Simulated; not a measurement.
The system is SrC2.

```xyz
3
Lattice="-2.0572 2.0572 3.3830 2.0572 -2.0572 3.3830 2.0572 2.0572 -3.3830" Properties=species:S:1:pos:R:3 pbc="T T T"
Sr    0.0000    0.0000    0.0000
C     0.0000    0.0000    3.9784
C     0.0000    0.0000    2.7876
```

Base run:

```yaml
Program: an electronic-structure code
Functional: LDA
Potentials_or_basis: all-electron LAPW, scalar-relativistic
Cutoff: 692 eV (chosen from the basis error)
Basis_error_allowed: 0.002 eV/atom
k_mesh: 9 × 9 × 9
Occupations: fermi-dirac, width 0.05 eV
Spin: no spin polarisation
```

Its results: band gap on the k mesh 1.82 eV, indirect (least direct gap 2.58 eV); pressure 2.5 GPa; largest force 5.996 eV/Å.

The run is repeated on the same cell with these changes: functional from LDA to PBEsol. What comes out?

Band gap on the k mesh 1.85 eV, indirect (least direct gap 2.62 eV); pressure 5.0 GPa; largest force 6.593 eV/Å.

PBEsol binds less tightly than LDA, so the same cell stands under more pressure.

Caveats: forces of over 1 eV/Å show positions far from the minimum, so gaps and moduli don't describe the material at rest.

A k mesh can miss the band edges.

Wall-clock times with 3 atoms in the input: PBEsol band structure, 62 s; LDA band structure, 63 s. They ran on 2 threads of Intel Xeon Platinum 8375C (Ice Lake). This isn't a like-for-like benchmark. The hosts were shared, so the times are rough. The program was a development build.
